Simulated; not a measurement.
# ZnAu: the effect of functional

ZnAu:

```
Au Zn
1.0
     3.14700    0.00000    0.00000
     0.00000    3.14700    0.00000
     0.00000    0.00000    3.14700
Au Zn
1 1
Direct
  0.00000 0.00000 0.00000
  0.50000 0.50000 0.50000
```

Alike in all runs:

- Program: an electronic-structure code
- Task: band structure
- Potentials or basis: all-electron LAPW, scalar-relativistic
- Cutoff: 267 eV (chosen from the basis error)
- Basis error allowed: 0.001 eV/atom
- k mesh: 8 × 8 × 8
- Occupations: fermi-dirac, width 0.05 eV
- Spin: no spin polarisation

```csv
functional,pressure (GPa)
PBEsol,?
LDA,-6.6
r2SCAN,0.5
PBE,5.1
```

What does the run with functional PBEsol give?

Pressure -2.2 GPa.

Cost: 4 timed runs behind this (inputs of 2 atoms) took 15 to 22 s of wall time each, on one thread of AMD EPYC 7R13 (Zen 3). The hosts were shared, so the times are rough. The program was a development build.
